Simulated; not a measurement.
A run of the program:

input.yaml

```yaml
crystal:
  lattice:
    - [4.1521, 0.0, 0.0]
    - [-2.07605, 3.5958240791, 0.0]
    - [0.0, 0.0, 5.6719]
  atoms:
    - { symbol: Te, position: [0.6666666667, 0.3333333333, 0.75] }
    - { symbol: Te, position: [0.3333333333, 0.6666666667, 0.25] }
    - { symbol: Pd, position: [0.0, 0.0, 0.5] }
    - { symbol: Pd, position: [0.0, 0.0, 0.0] }
hamiltonian:
  xc: { exchange: pbe, correlation: pbe, exx: { coeff: 0.25, omega: 0.3 } }
  pseudopotentials: { kind: paw }
kpoints:
  mp_grid: { grid: [4, 4, 3] }
  band_path:
    path:
      - [[0.0, 0.0, 0.0], [0.5, 0.0, 0.0], [0.3333333333, 0.3333333333, 0.0], [0.0, 0.0, 0.0], [0.0, 0.0, 0.5], [0.5, 0.0, 0.5], [0.3333333333, 0.3333333333, 0.5], [0.0, 0.0, 0.5]]
      - [[0.5, 0.0, 0.5], [0.5, 0.0, 0.0]]
      - [[0.3333333333, 0.3333333333, 0.0], [0.3333333333, 0.3333333333, 0.5]]
    npoints: 4
scf:
  occupations: { method: fermi_dirac, width: 0.05 }
  n_extra_bands: 10
output:
  forces: true
  stress: true
  eigenvalues: true
  fatbands: false
  write_density: true
  write_potential: true
  elf: true
  volumetric_format: npy
```

Potentials or basis: built-in PAW.

The run is started by

```console
$ dft run input.yaml --threads 2 --pin off --max-ram 5632MiB --backend cpu --events-out ev --progress --plain --runs-dir out
```

Hardware: 2 threads of Intel(R) Xeon(R) 6975P-C (Granite Rapids), on a shared host.

Q: Estimate the wall time of this run.

A: Wall time 2.2 min on 2 threads of Intel(R) Xeon(R) 6975P-C (Granite Rapids), on a shared host, peak memory 1.2 GiB. Counts: scf iterations 23, plane waves 1645, k points 8, bands 44.
